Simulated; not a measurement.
Strain and the gap of PI2 (P-1)

PI2 (P-1) from a database structure, relaxed with r2SCAN+rVV10. It is triclinic, P-1 (No. 2); conventional cell a = 4.454 Å, b = 7.063 Å, c = 7.369 Å, α = 80.8°, β = 74.1°, γ = 81.9°, 36.49 Å³ an atom. P is surrounded by 1 P at 2.24 Å and 2 I at 2.48–2.49 Å; I is surrounded by 1 P at 2.49 Å; I is surrounded by 1 P at 2.48 Å.

The axes x, y and z are those of this cell:
```yaml
crystal:
  lattice:
    - [4.45415, -0.04787, 0.01935]
    - [1.07266, 6.98078, 0.01230]
    - [1.99307, 0.87861, 7.04022]
  atoms:
    - { symbol: P, position: [0.60477, 0.14073, 0.96238] }
    - { symbol: P, position: [0.39523, 0.85927, 0.03762] }
    - { symbol: I, position: [0.43871, 0.22779, 0.66137] }
    - { symbol: I, position: [0.56129, 0.77221, 0.33863] }
    - { symbol: I, position: [0.18098, 0.30838, 0.19532] }
    - { symbol: I, position: [0.81902, 0.69162, 0.80468] }
```

Unstrained: With PBE the valence top lies at k = (0.448, -0.401, 0.427) and the conduction bottom at k = (0.188, -0.328, 0.036), 1.573 eV higher; the smallest vertical gap, at R, is 1.584 eV. Least and direct gap differ so little that the kind isn't settled. The lowest empty level at R lies only 8 meV higher, so the place of the conduction bottom isn't settled. r2SCAN gives an indirect gap of 1.820 eV, from k = (0.448, -0.401, 0.427) to R; the least direct gap is 1.822 eV at R. Least and direct gap differ so little that the kind isn't settled. The lowest empty level at k = (0.188, -0.328, 0.036) lies only 25 meV higher, so the place of the conduction bottom isn't settled. The HSE06 gap is indirect, 2.433 eV (k = (0.448, -0.401, 0.427) to k = (0.188, -0.328, 0.036)), below the direct gap of 2.437 eV at R. Least and direct gap differ so little that the kind isn't settled. The lowest empty level at R lies only 2 meV higher, so the place of the conduction bottom isn't settled. Meshes: PBE 6×4×4, r2SCAN 6×4×4, HSE06 4×2×2. Strains are changes of length per length. After each strain the atoms were relaxed again with r2SCAN+rVV10 in this cell and within any symmetry left, so distortions that break it or need a larger cell weren't tested; points keep the names that they have in the unstrained zone. Spin-unpolarised throughout; all numbers are computed.

Changes of the least gap in eV (an overlap counts as a negative gap):
```json
{"strain": "isotropic -3.45 % on every length", "volume change (%)": "-10.0", "space group": "P-1", "PBE": "-0.179", "r2SCAN": "-0.195", "HSE06": "-0.221"}
{"strain": "uniaxial -1.2 % along x", "volume change (%)": "-1.2", "space group": "P-1", "PBE": "-0.030", "r2SCAN": "-0.035", "HSE06": "-0.036"}
{"strain": "uniaxial -3.59 % along y", "volume change (%)": "-3.6", "space group": "P-1", "PBE": "-0.025", "r2SCAN": "-0.007", "HSE06": "-0.033"}
```

Isotropic -3.45 % on every length. HSE06: the gap goes from 2.433 to 2.212 eV (-0.221 eV); the edges go from (0.448, -0.401, 0.427) → (0.188, -0.328, 0.036) to U → R. Stress change with PBE, compression positive: xx +1.36, yy +1.55, zz +2.15, xy -0.12, xz +0.08 GPa.

Uniaxial -1.2 % along x, other directions held. HSE06: the gap goes from 2.433 to 2.396 eV (-0.036 eV); the edges go from (0.448, -0.401, 0.427) → (0.188, -0.328, 0.036) to (0.432, -0.391, 0.406) → R. Stress change with PBE, compression positive: xx +0.18, yy +0.08, zz +0.09 GPa.

Uniaxial -3.59 % along y, other directions held. HSE06: the gap goes from 2.433 to 2.399 eV (-0.033 eV); the edges go from (0.448, -0.401, 0.427) → (0.188, -0.328, 0.036) to U → (0.161, -0.349, -0.005). Stress change with PBE, compression positive: xx +0.29, yy +0.84, zz +0.26, xy -0.12, yz +0.03 GPa.

No spin-orbit coupling is included; it can move band edges with weight on the heavy atoms by tenths of an eV.

Where an edge lies off the special points, it is a point of the mesh or the k point where a search put PBE's edge or least direct gap, reused for the other functionals, whose own edges may lie a little apart.

Coordinates of k points refer to the reciprocal vectors of the primitive cell of the runs.

The meshes of the hybrids are coarse, so their gaps aren't converged to the digits shown.

Wall times with 6 atoms in the input: PBE single point (4 runs), 7 to 8 s each; r2SCAN single point (4 runs), 14 to 18 s each; HSE06 single point (4 runs), 66 to 83 s each. They ran on 4 threads of Arm Neoverse V2. Launch command: `dft run input.yaml --threads 4 --pin off --max-ram 4608MiB --backend cpu --events-out ev --progress --plain --runs-dir out`. The times give a sense of scale, and aren't a controlled comparison. The hosts were shared, and the program was a development build.
